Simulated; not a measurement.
## A series in volume per atom on Li

Periodic Kohn-Sham DFT of a crystal at fixed atoms; pressure and stress are positive in compression; the energy is the free energy less that of spherical unpolarised free atoms; site moments are those in the method's own spheres, positive along +z. The results are calculated, by an electronic-structure code.

Cell of the first row (space group P6_3/mmc, No. 194):
```
cell vectors (Å)
   3.0480     0.0000     0.0000
  -1.5240     2.6397     0.0000
   0.0000     0.0000     4.9899
atoms (fractions of the cell vectors)
Li  0.33333  0.66667  0.25000
Li  0.66667  0.33333  0.75000
```

Settings of every row: method frozen-core PAW; functional PBE; relativity scalar; k mesh 15x15x8; filling fermi-dirac; smearing width 0.03 eV; wave cutoff 420 eV; paw set soft_2.

Atom start moment: 0 on all atoms.

| row | volume per atom (Å³) | pressure (GPa) |
| --- | --- | --- |
| 1 | 20.074 | 0.102 |
| 2 | 20.917 | -0.444 |
| 3 | 21.344 | -0.685 |
| 4 | 21.771 | ? |
| 5 | 22.625 | -1.291 |

Question: what pressure should row 4 give?

Worked fit of pressure. Take u = (V_r/V)^(2/3) − 1 with V_r = 21.131 Å³ an atom, which is twice the finite (Eulerian) strain; such expansions in the strain, on which the Birch-Murnaghan equation of state is built, carry the rest volume and the bulk modulus. The shown rows have u = 0.0348, 0.00681, -0.00666, -0.04452. Least squares give pressure = −0.5675 + 17.927 × u + 37.68 × u² GPa; a straight line predicts inner rows, each left out in turn, worse (root mean square 0.038 against 0.00057 GPa). All shown rows lie on it to the printed digit. The pressure vanishes at u = 0.0298, or V = 20.22 Å³ an atom, and there the bulk modulus at fixed shape and fractions is B = −V dP/dV = (2/3)(1 + u) dP/du = 13.8 GPa. Letting shape and atoms relax would as a rule lower it, by much in layered, chain or molecular crystals. The withheld row has u = -0.0197, so the fit gives −0.5675 + 17.927 × (-0.0197) + 37.68 × (-0.0197)² = -0.906 GPa.

The calculation gave -0.905 GPa. The fit lies 0.001 GPa (0.072 % of the column's range) below it, one unit of the last digit.

Time and hardware: 5 timed runs behind this (inputs of 2 atoms) needed 1.5 to 57 s of wall time each (median 1.6 s), on one thread (processor not recorded). The program was a development build.
